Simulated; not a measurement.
## AgAu: the effect of functional

The system is AgAu.

```xyz
2
Lattice="1.4862 0.8580 4.8234 -1.4862 0.8580 4.8234 0.0000 -1.7161 4.8234" Properties=species:S:1:pos:R:3 pbc="T T T"
Au    0.0000    0.0000    7.2351
Ag    0.0000    0.0000    0.0000
```

The cell comes from a database or a generator and needn't be the stable form of this composition.

The cell isn't the ideal one: volume scaled by 1.06.

Alike in all runs:

* Program: an electronic-structure code
* Task: single point
* Potentials or basis: built-in PAW
* k mesh: 11 × 11 × 11
* Occupations: fermi-dirac, width 0.05 eV
* Spin: no spin polarisation

```tsv
functional	cutoff	pressure (GPa)
LDA	420 eV (not typed: the program's choice for these potentials)	?
PBEsol	420 eV (not typed: the program's choice for these potentials)	-10.5
r2SCAN	500 eV (not typed: the program's choice for these potentials)	-6.5
```

Question: What does the run with functional LDA give?

Answer: Pressure -14.6 GPa.

Caveats: the PAW data sets come from PBE, with cores solved anew for the run's functional, which leaves a small shift of forces and pressure.

Wall-clock times with 2 atoms in the input: PBEsol single point, 4.4 s; LDA single point, 6.8 s; r2SCAN single point, 10 s. They ran on one thread of Intel Xeon at 2.3 GHz. Each time covers all that its run computed. The hosts were shared, and the program was a development build.
